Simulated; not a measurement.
A first try at a scan of the Hubbard U of BaTiO₃, space group Pm-3m, using the DFT code, driven from Python.

Run as a notebook:

**Cell 1**
```python
import dft as az
import numpy as np
```

**Cell 2**
```python
def count_gap(report):
    # lowest empty less highest filled band, counting bands; zero where they overlap
    return max(report.get("gap_by_band_count_ev") or 0.0, 0.0)

structure = (
    az.Lattice.of((4.006, 0.0, 0.0), (0.0, 4.006, 0.0), (0.0, 0.0, 4.006))
    .atom("Ba", (0.5, 0.5, 0.5))
    .atom("Ti", (0.0, 0.0, 0.0))
    .atom("O", (0.5, 0.0, 0.0))
    .atom("O", (0.0, 0.5, 0.0))
    .atom("O", (0.0, 0.0, 0.5))
)
```

**Cell 3**
```python
calculation = structure.calculation()
calculation = calculation.kpoints(6, 6, 6)
calculation = calculation.functional("pbesol")
calculation = calculation.basis(19 * az.Ha)
calculation = calculation.occupations("Fixed")
calculation = calculation.correlation("mp2")
calculation = calculation.band_table()
rows = []
for u in [0.0, 1.5, 3.0, 4.5, 6.0]:
    data = calculation.hubbard("Ti", "d", u_eff=u).run(threads=1, pin="off").report
    shell = data["hubbard"]["n_scf"]
    rows.append((u, count_gap(data), sum(shell) / len(shell), data["n_iterations"]))
lines = [",".join(["U_eff eV", "gap by band count eV", "Ti d occupation (projector)", "iterations"])] + [",".join(f"{v:.4f}" if isinstance(v, float) else str(v) for v in row) for row in rows]
print("\n".join(lines))
with open("plus_u.csv", "w") as handle:
    handle.write("\n".join(lines) + "\n")
```
Output:
```text
Traceback (most recent call last):
  File "<cell 3>", line 10, in <module>
    data = calculation.hubbard("Ti", "d", u_eff=u).run(threads=1, pin="off").report
           ~~~~~~~~~~~~~~~~~~~~~~~~~~~~~~~~~~~~~~~~~~~^^^^^^^^^^^^^^^^^^^^^^
  ...
dft.RefusalError: invalid value for `correlation`: it needs basis.gaussian or hamiltonian.integrals
```

Find the fault and give the corrected session.

The fault: a wavefunction method is asked of a plane-wave crystal. Mended:

```diff
--- before
+++ after
@@
 calculation = calculation.occupations("Fixed")
-calculation = calculation.correlation("mp2")
 calculation = calculation.band_table()
```

Run as a notebook:

(earlier cells as before)

**Cell 3**
```python
calculation = structure.calculation()
calculation = calculation.kpoints(6, 6, 6)
calculation = calculation.functional("pbesol")
calculation = calculation.basis(19 * az.Ha)
calculation = calculation.occupations("Fixed")
calculation = calculation.band_table()
rows = []
for u in [0.0, 1.5, 3.0, 4.5, 6.0]:
    data = calculation.hubbard("Ti", "d", u_eff=u).run(threads=1, pin="off").report
    shell = data["hubbard"]["n_scf"]
    rows.append((u, count_gap(data), sum(shell) / len(shell), data["n_iterations"]))
lines = [",".join(["U_eff eV", "gap by band count eV", "Ti d occupation (projector)", "iterations"])] + [",".join(f"{v:.4f}" if isinstance(v, float) else str(v) for v in row) for row in rows]
print("\n".join(lines))
with open("plus_u.csv", "w") as handle:
    handle.write("\n".join(lines) + "\n")
```
Output:
```text
U_eff eV,gap by band count eV,Ti d occupation (projector),iterations
0.0000,1.7597,2.3707,8
1.5000,1.9101,2.3071,9
3.0000,2.0792,2.2407,8
4.5000,2.2712,2.1714,8
6.0000,2.4908,2.0992,9
```

Notes:
- No spin polarisation was allowed.
- Semilocal gaps usually lie well under measured ones.
- Under fixed occupations the level called the Fermi level is the highest filled one on the SCF mesh; off the mesh a filled band can lie a little above it.
- This is a high-temperature or high-pressure form, not the ambient phase.
- The structure is a deposited one; some such entries were measured under pressure or heat, so a shift against it needn't be the functional's error alone.
- Levels are Kohn-Sham eigenvalues on this mesh, without spin-orbit coupling.
- Shell occupations and the effect of U depend on the projectors; a run with no .spin step is spin-unpolarised, and each U may end in a state that isn't the lowest.
- Finished in 21 s on 1 thread of Arm Neoverse V1, with other jobs on the host, peak memory 0.45 GiB.
